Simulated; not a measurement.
# Bi2Pd: do energies and stresses tell the same story?

The calculation used an electronic-structure code, DFT PBEsol, scalar-relativistic, plane waves, PAW.

Cutoff 420 eV; k points 18×18×18 on the computed 3-atom cell (Γ-centred); Gaussian smearing, width 0.10 eV; no spin polarisation.

Relaxed cell: I4/mmm, a = 3.360 Å, b = 3.360 Å, c = 12.800 Å, α = 90.00°, β = 90.00°, γ = 90.00°, 3 atoms in the primitive cell. Whether it is the stable form of this composition wasn't checked.

Energies at zero smearing and pressures from the stress tensor, at volumes with shape and atoms relaxed:
```
V (Å³/atom) E − E(first) (meV/atom) P (GPa)
     22.638                     0.00     5.01
     23.360                   -16.00     2.21
     24.083                   -20.75     0.00
     24.805                   -16.70    -1.69
     25.528                    -6.39    -2.83
```

Task: Check P = −dE/dV between neighbouring volumes, and get the bulk modulus from the pressures alone.

Result: With 1 eV/Å³ = 160.2 GPa:
| middle V (Å³/atom) | −ΔE/ΔV (GPa) | mean P (GPa) |
| --- | --- | --- |
| 22.999 | 3.547 | 3.611 |
| 23.722 | 1.053 | 1.107 |
| 24.444 | -0.897 | -0.843 |
| 25.167 | -2.286 | -2.263 |

The two differ by 0.06 GPa at most. The mean of two end pressures misses the average over a step by about ΔV² P″/12, up to 0.06 GPa here; with that taken off 0.03 GPa remains, from the smearing term (the stress is the derivative of the free energy), the finite cutoff, the mesh or the relaxation's tolerance. Around V = 24.083 Å³/atom, the two neighbours give B = −V ΔP/ΔV = 24.083 × 3.90 / 1.445 = 65.0 GPa, against B0 = 63.4 GPa from the Birch–Murnaghan fit of the energies.

Spin–orbit coupling is left out, which can shift energies with elements as heavy as these.

Wall-clock times with 3 atoms in the input, where recorded: PBEsol cell relaxation, 4 min on one thread of Intel Xeon Platinum 8488C (Sapphire Rapids); PBEsol fixed-volume relaxation (4 runs), 3.7 to 4.7 min each on one thread of Arm Neoverse V1; PBEsol single point, 8 min on one thread of Intel Xeon at 2.5 GHz (Skylake/Cascade Lake). The times give a sense of scale, and aren't a controlled comparison. The hosts were shared, and the program was a development build.
